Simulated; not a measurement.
**CaCuO₂: frozen-core PAW against all-electron methods**

```yaml
crystal:
  lattice:
    - [3.89700, 0.00000, 0.00000]
    - [0.00000, 3.89700, 0.00000]
    - [0.00000, 0.00000, 3.21100]
  atoms:
    - { symbol: Ca, position: [0.50000, 0.50000, 0.50000] }
    - { symbol: Cu, position: [0.00000, 0.00000, 0.00000] }
    - { symbol: O, position: [0.00000, 0.50000, 0.00000] }
    - { symbol: O, position: [0.50000, 0.00000, 0.00000] }
```

Atom numbers follow the list: Ca1, Cu2, O3, O4.

The cell is COD entry 1525980, which may be a prediction rather than a measurement; nothing was relaxed.

Methods: DFT, PBE, PAW with the program's default frozen-core files, scalar-relativistic; DFT, PBE, all-electron PAW with datasets made for the crystal, scalar-relativistic; DFT, PBE, all-electron LAPW, scalar-relativistic.

For PAW: a Γ-centred 9×9×10 k mesh, Fermi–Dirac smearing of 0.08 eV, cutoff 420 eV, no spin polarisation. The crystal-made all-electron datasets (AE datasets) take a cutoff of 460 eV at this cell. LAPW targets a basis error of 0.5 meV/atom. The runs share mesh, smearing and spin set-up. Plane-wave (PAW) pressures include the program's estimate of the Pulay term.

Stress and pressure are positive in compression.

In a metal, gradients converge slowly with the k mesh: the values move by tens of per cent from one mesh to another, at times in sign, so only the comparison on one mesh counts.

Levels count from the Fermi level.

```
                             quantity     PAW  AE datasets    LAPW
                       pressure (GPa)   -1.82        -1.83   -1.83
                      stress xx (GPa)   -2.50        -2.50   -2.50
                      stress zz (GPa)   -0.46        -0.49   -0.48
       highest filled level at X (eV)  -0.408       -0.417  -0.417
         lowest empty level at X (eV)   4.422        4.415   4.415
       highest filled level at Γ (eV)  -1.231       -1.235  -1.235
         lowest empty level at Γ (eV)   1.721        1.709   1.709
       highest filled level at M (eV)  -0.620       -0.629  -0.629
         lowest empty level at M (eV)   2.160        2.160   2.160
field gradient Vzz at Ca1 (10²¹ V/m²)   -0.96        -0.96       –
field gradient Vzz at Cu2 (10²¹ V/m²)   -1.15        -1.31       –
 field gradient Vzz at O3 (10²¹ V/m²)   12.94        12.79       –
```

PAW's pressure differs from the LAPW value by about 0.01 GPa or less.

Time and hardware: 3 timed runs behind this (inputs of 4 atoms) needed 21 to 54 s of wall time each, on one thread (processor not recorded). The program was a development build.
